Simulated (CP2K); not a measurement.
Runs of CP2K 2026.2 on PbO (Litharge). All rows change the cell; the cell of one of them follows. Symmetry: P4/nmm, No. 129, tetragonal system. Conventional cell: a = 3.990 Å, b = 3.990 Å, c = 5.010 Å, α = 90.00°, β = 90.00°, γ = 90.00°. Pb (site symmetry 4mm) has 4 O at 2.33 Å as nearest neighbours. Around O (site symmetry -4m2) lie 4 Pb at 2.33 Å. 

```csv
cell,gap on the mesh (eV),pressure (GPa),largest force (eV/Å)
strain_c = 0,1.19,5.0,0.24
strain_c = 0.04,1.14,(a),0.47
strain_c = 0.06,1.12,0.5,0.81
strain_c = 0.02,1.16,3.4,0.12
strain_c = -0.04,(b),8.6,0.96
strain_c = -0.02,1.23,6.7,0.60
```

Alike in all rows: task single point; level PBE; potentials or basis POTENTIAL_UZH Pb GTH-PBE-q4, O GTH-PBE-q6; TZVP-MOLOPT-PBE-GTH basis; no spin polarisation; k mesh 7 × 7 × 6; smearing fermi-dirac 0.05 eV.

Q: Estimate the missing entries.

A: (a) 1.9; (b) 1.26.

Caveats: spin-orbit coupling is left out, which as a rule narrows the gap of such compounds by several tenths of an eV; an odd mesh through Γ misses points on the zone boundary, where band edges often lie; the basis of atomic orbitals isn't converged, which shifts pressures, moduli and gaps.

A k mesh can miss the band edges, and the runs leave out spin-orbit coupling on Pb.

Time and hardware: 6 timed runs behind this (PBE single point; inputs of 4 atoms) took 23 to 26 s of wall time each (median 25 s), on one thread of Arm Neoverse V1. Launch command: `OMP_NUM_THREADS=1 cp2k.psmp -i pbo_scf.inp -o pbo_scf.out`. The hosts were shared, so the times are rough.
